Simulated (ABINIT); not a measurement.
# MgSe (Fm-3m) in ABINIT: a series of runs

Aim: see how the results for MgSe move with the level of theory and the settings. Levels: PBE, PBE0. Tasks: single point.

Everything below comes from runs of ABINIT 10.8.3 (patched build). Logs are shortened: lines on timing, memory, paths and dates and some standing lists are left out, and cuts for length are marked. The log counts tension as positive stress, the text compression.

## (1) The structure

The structure is cubic, space group Fm-3m (No. 225). Conventional cell: a = 5.451 Å, b = 5.451 Å, c = 5.451 Å, α = 90.00°, β = 90.00°, γ = 90.00°. Se (site symmetry m-3m) has 6 Mg at 2.73 Å as nearest neighbours. Mg (site symmetry m-3m) is surrounded by 6 Se at 2.73 Å.

## (2) Single point, PBE

File run.abi:

```
# Pseudopotentials
pp_dirpath "./"
pseudos "Se_ONCV_PBE-1.2.upf, Mg_ONCV_PBE-1.2.upf"

# Structure
acell 3*1.0
rprim
     0.0000000000     5.1504485527     5.1504485527
     5.1504485527     0.0000000000     5.1504485527
     5.1504485527     5.1504485527     0.0000000000
ntypat 2
znucl 34 12
natom 2
typat 1 2
xred
     0.5000000000     0.5000000000     0.5000000000
     0.0000000000     0.0000000000     0.0000000000

# Plane-wave basis
ecut 32.0

# k points
kptopt 1
ngkpt 6 6 6
nshiftk 1
shiftk 0.0 0.0 0.0

# Exchange and correlation
ixc 11

# Bands and occupations
nband 10
occopt 1

# SCF cycle
nstep 100
tolvrs 1.0e-10
diemac 6.0

# Output
iomode 3
prtwf 0
prtden 0
prteig 0
prtebands 0
enunit 1
```

Potentials or basis: SG15 NC PBE v1.2.

Launch:

```bash
$ mpirun --bind-to none -np 8 abinit run.abi > log 2>&1
```

run.abo:

```text
.Version 10.8.3 of ABINIT
 Symmetries : space group Fm -3 m (#225); Bravais cF (face-center cubic)
================================================================================
 Values of the parameters that define the memory need of the present run
     intxc =       0    ionmov =       0      iscf =       7    lmnmax =       6
     lnmax =       6     mgfft =      40  mpssoang =       3    mqgrid =    3001
     natom =       2  nloc_mem =       1    nspden =       1   nspinor =       1
    nsppol =       1      nsym =      48    n1xccc =       0    ntypat =       2
    occopt =       1   xclevel =       2
       mpw =        2382          nfft =       64000          nkpt =          16
================================================================================
================================================================================

--------------------------------------------------------------------------------
------------- Echo of variables that govern the present computation ------------
--------------------------------------------------------------------------------
 -outvars: echo values of preprocessed input variables --------
            acell      1.0000000000E+00  1.0000000000E+00  1.0000000000E+00 Bohr
              amu      7.89600000E+01  2.43050000E+01
           diemac      6.00000000E+00
             ecut      3.20000000E+01 Hartree
           enunit           1
              ixc          11
         kptrlatt        6    0    0      0    6    0      0    0    6
          kptrlen      4.37030052E+01
            natom           2
            nband          10
            ngfft          40      40      40
             nkpt          16
            nstep         100
             nsym          48
           ntypat           2
           prtden           0
        prtebands           0
           prteig           0
            prtwf           0
            rprim      0.0000000000E+00  5.1504485527E+00  5.1504485527E+00
                       5.1504485527E+00  0.0000000000E+00  5.1504485527E+00
                       5.1504485527E+00  5.1504485527E+00  0.0000000000E+00
          spgroup         225
           tolvrs      1.00000000E-10
            typat      1  2
           xangst      2.7254999982E+00  2.7254999982E+00  2.7254999982E+00
                       0.0000000000E+00  0.0000000000E+00  0.0000000000E+00
            xcart      5.1504485527E+00  5.1504485527E+00  5.1504485527E+00
                       0.0000000000E+00  0.0000000000E+00  0.0000000000E+00
             xred      5.0000000000E-01  5.0000000000E-01  5.0000000000E-01
                       0.0000000000E+00  0.0000000000E+00  0.0000000000E+00
            znucl       34.00000   12.00000

================================================================================

 chkinp: Checking input parameters for consistency.

================================================================================
== DATASET  1 ==================================================================
[... 87 lines left out ...]
...

 Integrated electronic density in atomic spheres:
 ------------------------------------------------
 Atom  Sphere_radius  Integrated_density
    1        2.00000          3.32611980
    2        2.00000          8.25466139
================================================================================

 ----iterations are completed or convergence reached----

 Mean square residual over all n,k,spin=   14.372E-09; max=  22.299E-07
 reduced coordinates (array xred) for    2 atoms
       0.500000000000      0.500000000000      0.500000000000
       0.000000000000      0.000000000000      0.000000000000
 rms dE/dt=  0.0000E+00; max dE/dt=  0.0000E+00; dE/dt below (all hartree)
    1       0.000000000000      0.000000000000      0.000000000000
    2       0.000000000000      0.000000000000      0.000000000000

 cartesian coordinates (angstrom) at end:
    1      2.72549999816817     2.72549999816817     2.72549999816817
    2      0.00000000000000     0.00000000000000     0.00000000000000

 cartesian forces (hartree/bohr) at end:
    1     -0.00000000000000    -0.00000000000000    -0.00000000000000
    2     -0.00000000000000    -0.00000000000000    -0.00000000000000
 frms,max,avg= 0.0000000E+00 0.0000000E+00   0.000E+00  0.000E+00  0.000E+00 h/b

 cartesian forces (eV/Angstrom) at end:
    1     -0.00000000000000    -0.00000000000000    -0.00000000000000
    2     -0.00000000000000    -0.00000000000000    -0.00000000000000
 frms,max,avg= 0.0000000E+00 0.0000000E+00   0.000E+00  0.000E+00  0.000E+00 e/A
 length scales=  1.000000000000  1.000000000000  1.000000000000 bohr
              =  0.529177210544  0.529177210544  0.529177210544 angstroms
 Fermi (or HOMO) energy (eV) =   5.12712   Average Vxc (eV)=  -9.57918
 Eigenvalues (   eV  ) for nkpt=  16  k points:
 kpt#   1, nband= 10, wtk=  0.00463, kpt=  0.0000  0.0000  0.0000 (reduced coord)
 -70.26383  -36.99585  -36.99585  -36.99585   -7.82681    5.12712    5.12712    5.12712
   7.70257   12.54251
 prteigrs : prtvol=0 or 1, do not print more k-points.

--- !EnergyTerms
iteration_state     : {dtset: 1, }
comment             : Components of total free energy in Hartree
kinetic             :  2.79341676962244E+01
hartree             :  1.76946938181591E+01
xc                  : -9.07816007809669E+00
Ewald energy        : -3.66137619152481E+01
psp_core            :  9.00127163168123E-01
local_psp           : -5.78965424822948E+01
non_local_psp       : -6.81162135715900E+00
total_energy        : -6.38710971552470E+01
total_energy_eV     : -1.73802109464600E+03
band_energy         : -1.31849370688327E+01
...

 Cartesian components of stress tensor (hartree/bohr^3)
  sigma(1 1)= -6.46090773E-05  sigma(3 2)=  0.00000000E+00
  sigma(2 2)= -6.46090773E-05  sigma(3 1)=  0.00000000E+00
  sigma(3 3)= -6.46090773E-05  sigma(2 1)=  0.00000000E+00

-Cartesian components of stress tensor (GPa)         [Pressure=  1.9009E+00 GPa]
- sigma(1 1)= -1.90086468E+00  sigma(3 2)=  0.00000000E+00
- sigma(2 2)= -1.90086468E+00  sigma(3 1)=  0.00000000E+00
- sigma(3 3)= -1.90086468E+00  sigma(2 1)=  0.00000000E+00

== END DATASET(S) ==============================================================
================================================================================

 -outvars: echo values of variables after computation  --------
            acell      1.0000000000E+00  1.0000000000E+00  1.0000000000E+00 Bohr
           etotal     -6.3871097155E+01
            fcart     -0.0000000000E+00 -0.0000000000E+00 -0.0000000000E+00
                      -0.0000000000E+00 -0.0000000000E+00 -0.0000000000E+00
            rprim      0.0000000000E+00  5.1504485527E+00  5.1504485527E+00
                       5.1504485527E+00  0.0000000000E+00  5.1504485527E+00
                       5.1504485527E+00  5.1504485527E+00  0.0000000000E+00
           strten     -6.4609077331E-05 -6.4609077331E-05 -6.4609077331E-05
                       0.0000000000E+00  0.0000000000E+00  0.0000000000E+00
           xangst      2.7254999982E+00  2.7254999982E+00  2.7254999982E+00
                       0.0000000000E+00  0.0000000000E+00  0.0000000000E+00
             xred      5.0000000000E-01  5.0000000000E-01  5.0000000000E-01
                       0.0000000000E+00  0.0000000000E+00  0.0000000000E+00
 Calculation completed.
```

Wall time 2 s (8 MPI ranks of Arm Neoverse V2, shared host); peak memory 0.56 GiB.

Results:

```yaml
Free_energy: -1738.0211 eV
Pressure: 1.9 GPa
Band_gap_on_the_k_mesh: 1.79 eV, indirect (least direct gap 2.58 eV)
Valence_electrons_inside_the_program's_atomic_spheres: Se 3.33; Mg 8.25
```

A k mesh can miss the band edges. A hybrid or GW would open this gap; PBE tends to underestimate it.

## (3) Single point, PBE0

Changes to run.abi since step 2:

```diff
@@ -28,3 +28,3 @@
 # Exchange and correlation
-ixc 11
+ixc 41
 
@@ -35,5 +35,5 @@
 # SCF cycle
-nstep 100
-tolvrs 1.0e-10
+nstep 60
 diemac 6.0
+toldfe 1.0e-7
```

Potentials or basis: SG15 NC PBE v1.2.

Launch:

```bash
$ mpirun --bind-to none -np 8 abinit run.abi > log 2>&1
```

run.abo:

```text
.Version 10.8.3 of ABINIT
 Symmetries : space group Fm -3 m (#225); Bravais cF (face-center cubic)
================================================================================
 Values of the parameters that define the memory need of the present run
     intxc =       0    ionmov =       0      iscf =       7    lmnmax =       6
     lnmax =       6     mgfft =      40  mpssoang =       3    mqgrid =    3001
     natom =       2  nloc_mem =       1    nspden =       1   nspinor =       1
    nsppol =       1      nsym =      48    n1xccc =       0    ntypat =       2
    occopt =       1   xclevel =       2
       mpw =        2421          nfft =       64000          nkpt =          16
================================================================================
================================================================================

--------------------------------------------------------------------------------
------------- Echo of variables that govern the present computation ------------
--------------------------------------------------------------------------------
 -outvars: echo values of preprocessed input variables --------
            acell      1.0000000000E+00  1.0000000000E+00  1.0000000000E+00 Bohr
              amu      7.89600000E+01  2.43050000E+01
           diemac      6.00000000E+00
             ecut      3.20000000E+01 Hartree
           enunit           1
              ixc          41
                       outvar_i_n : Printing only first  50 k-points.
         kptrlatt        6    0    0      0    6    0      0    0    6
          kptrlen      4.37030052E+01
            natom           2
            nband          10
          nbandhf           8
            ngfft          40      40      40
             nkpt          16
           nkpthf         216
            nstep          60
             nsym          48
           ntypat           2
           prtden           0
        prtebands           0
           prteig           0
            prtwf           0
            rprim      0.0000000000E+00  5.1504485527E+00  5.1504485527E+00
                       5.1504485527E+00  0.0000000000E+00  5.1504485527E+00
                       5.1504485527E+00  5.1504485527E+00  0.0000000000E+00
          spgroup         225
           toldfe      1.00000000E-07 Hartree
            typat      1  2
          usefock           1
           xangst      2.7254999982E+00  2.7254999982E+00  2.7254999982E+00
                       0.0000000000E+00  0.0000000000E+00  0.0000000000E+00
            xcart      5.1504485527E+00  5.1504485527E+00  5.1504485527E+00
                       0.0000000000E+00  0.0000000000E+00  0.0000000000E+00
             xred      5.0000000000E-01  5.0000000000E-01  5.0000000000E-01
                       0.0000000000E+00  0.0000000000E+00  0.0000000000E+00
            znucl       34.00000   12.00000

================================================================================

 chkinp: Checking input parameters for consistency.

================================================================================
== DATASET  1 ==================================================================

--- !DatasetInfo
iteration_state: {dtset: 1, }
dimensions: {natom: 2, nkpt: 16, mband: 10, nsppol: 1, nspinor: 1, nspden: 1, mpw: 2421, }
cutoff_energies: {ecut:  32.0, pawecutdg:  -1.0, }
electrons: {nelect:   1.60000000E+01, charge:   0.00000000E+00, occopt:   1.00000000E+00, tsmear:   1.00000000E-02, }
meta: {optdriver: 0, ionmov: 0, optcell: 0, iscf: 7, paral_kgb: 0, }
...

 Exchange-correlation functional for the present dataset will be:
  PBE0 with alpha=0.25

 Real(R)+Recip(G) space primitive vectors, cartesian coordinates (Bohr,Bohr^-1):
 R(1)=  0.0000000  5.1504486  5.1504486  G(1)= -0.0970789  0.0970789  0.0970789
[... 47 lines left out ...]
--- !ResultsGS
iteration_state: {dtset: 1, }
comment   : Summary of ground state results
lattice_vectors:
- [  0.0000000,   5.1504486,   5.1504486, ]
- [  5.1504486,   0.0000000,   5.1504486, ]
- [  5.1504486,   5.1504486,   0.0000000, ]
lattice_lengths: [   7.28383,    7.28383,    7.28383, ]
lattice_angles: [ 60.000,  60.000,  60.000, ] # degrees, (23, 13, 12)
lattice_volume:   2.7325314E+02
convergence: {deltae: -1.474E-09, res2:  3.610E-06, residm:  1.095E-06, diffor: null, }
etotal    :  -6.38973291E+01
entropy   :   0.00000000E+00
fermie    :   1.55432278E-01
cartesian_stress_tensor: # hartree/bohr^3
- [ -2.53044757E-05,   0.00000000E+00,   0.00000000E+00, ]
- [  0.00000000E+00,  -2.53044757E-05,   0.00000000E+00, ]
- [  0.00000000E+00,   0.00000000E+00,  -2.53044757E-05, ]
pressure_GPa:   7.4448E-01
xred      :
- [  5.0000E-01,   5.0000E-01,   5.0000E-01, Se]
- [  0.0000E+00,   0.0000E+00,   0.0000E+00, Mg]
cartesian_forces: # hartree/bohr
- [ -0.00000000E+00,  -0.00000000E+00,  -0.00000000E+00, ]
- [ -0.00000000E+00,  -0.00000000E+00,  -0.00000000E+00, ]
force_length_stats: {min:   0.00000000E+00, max:   0.00000000E+00, mean:   0.00000000E+00, }
...

 Integrated electronic density in atomic spheres:
 ------------------------------------------------
 Atom  Sphere_radius  Integrated_density
    1        2.00000          3.32838837
    2        2.00000          8.23880524
================================================================================

 ----iterations are completed or convergence reached----

 Mean square residual over all n,k,spin=   14.940E-09; max=  10.946E-07
 reduced coordinates (array xred) for    2 atoms
       0.500000000000      0.500000000000      0.500000000000
       0.000000000000      0.000000000000      0.000000000000
 rms dE/dt=  0.0000E+00; max dE/dt=  0.0000E+00; dE/dt below (all hartree)
    1       0.000000000000      0.000000000000      0.000000000000
    2       0.000000000000      0.000000000000      0.000000000000

 cartesian coordinates (angstrom) at end:
    1      2.72549999816817     2.72549999816817     2.72549999816817
    2      0.00000000000000     0.00000000000000     0.00000000000000

 cartesian forces (hartree/bohr) at end:
    1     -0.00000000000000    -0.00000000000000    -0.00000000000000
    2     -0.00000000000000    -0.00000000000000    -0.00000000000000
 frms,max,avg= 0.0000000E+00 0.0000000E+00   0.000E+00  0.000E+00  0.000E+00 h/b

 cartesian forces (eV/Angstrom) at end:
    1     -0.00000000000000    -0.00000000000000    -0.00000000000000
    2     -0.00000000000000    -0.00000000000000    -0.00000000000000
 frms,max,avg= 0.0000000E+00 0.0000000E+00   0.000E+00  0.000E+00  0.000E+00 e/A
 length scales=  1.000000000000  1.000000000000  1.000000000000 bohr
              =  0.529177210544  0.529177210544  0.529177210544 angstroms
 Fermi (or HOMO) energy (eV) =   4.22953   Average Vxc (eV)=  -7.56184
 Eigenvalues (   eV  ) for nkpt=  16  k points:
 kpt#   1, nband= 10, wtk=  0.00463, kpt=  0.0000  0.0000  0.0000 (reduced coord)
 -76.17122  -40.21186  -40.21186  -40.21186  -10.01469    4.22953    4.22953    4.22953
   8.41940   13.34366
 prteigrs : prtvol=0 or 1, do not print more k-points.

--- !EnergyTerms
iteration_state     : {dtset: 1, }
comment             : Components of total free energy in Hartree
kinetic             :  2.79358677595677E+01
hartree             :  1.76708092926264E+01
xc                  : -6.97754587288650E+00
Ewald energy        : -3.66137619152481E+01
psp_core            :  9.00127163168123E-01
local_psp           : -5.78683616033063E+01
non_local_psp+x     : -8.94446390610710E+00
total_energy        : -6.38973290821858E+01
...

--- !EnergyTermsDC
iteration_state     : {dtset: 1, }
comment             : '"Double-counting" decomposition of free energy'
band_energy         : -1.47269346466574E+01
Ewald energy        : -3.66137619152481E+01
psp_core            :  9.00127163168123E-01
xc_dc               : -1.34567938390383E+01
total_energy_dc     : -6.38973632377757E+01
...

 Cartesian components of stress tensor (hartree/bohr^3)
  sigma(1 1)= -2.53044757E-05  sigma(3 2)=  0.00000000E+00
  sigma(2 2)= -2.53044757E-05  sigma(3 1)=  0.00000000E+00
  sigma(3 3)= -2.53044757E-05  sigma(2 1)=  0.00000000E+00

-Cartesian components of stress tensor (GPa)         [Pressure=  7.4448E-01 GPa]
- sigma(1 1)= -7.44483378E-01  sigma(3 2)=  0.00000000E+00
- sigma(2 2)= -7.44483378E-01  sigma(3 1)=  0.00000000E+00
- sigma(3 3)= -7.44483378E-01  sigma(2 1)=  0.00000000E+00

== END DATASET(S) ==============================================================
================================================================================

 -outvars: echo values of variables after computation  --------
            acell      1.0000000000E+00  1.0000000000E+00  1.0000000000E+00 Bohr
           etotal     -6.3897329082E+01
            fcart     -0.0000000000E+00 -0.0000000000E+00 -0.0000000000E+00
                      -0.0000000000E+00 -0.0000000000E+00 -0.0000000000E+00
            rprim      0.0000000000E+00  5.1504485527E+00  5.1504485527E+00
                       5.1504485527E+00  0.0000000000E+00  5.1504485527E+00
                       5.1504485527E+00  5.1504485527E+00  0.0000000000E+00
           strten     -2.5304475678E-05 -2.5304475678E-05 -2.5304475678E-05
                       0.0000000000E+00  0.0000000000E+00  0.0000000000E+00
           xangst      2.7254999982E+00  2.7254999982E+00  2.7254999982E+00
                       0.0000000000E+00  0.0000000000E+00  0.0000000000E+00
             xred      5.0000000000E-01  5.0000000000E-01  5.0000000000E-01
                       0.0000000000E+00  0.0000000000E+00  0.0000000000E+00
 Calculation completed.
```

Run time: 21 min. Hardware: 8 MPI ranks of Arm Neoverse V2, shared host; peak memory 1.3 GiB.

Results:

| Property | Result |
| --- | --- |
| Free energy | -1738.7349 eV |
| Pressure | 0.7 GPa |
| Band gap on the k mesh | 3.30 eV, indirect (least direct gap 4.19 eV) |
| Valence electrons inside the program's atomic spheres | Se 3.33; Mg 8.24 |

Levels at points of the mesh, in eV from the valence-band top:
```tsv
k point	band 6	band 7	band 8	band 9	band 10
(0.00, 0.00, 0.00)	0.00	0.00	0.00	4.19	9.11
(0.50, 0.00, 0.00)	-5.49	-0.65	-0.65	5.37	7.83
(0.50, 0.50, 0.00)	-4.74	-1.97	-1.97	3.30	5.43
```

Caveat: the potentials were made for another functional, which shifts forces and pressure. A k mesh can miss the band edges.
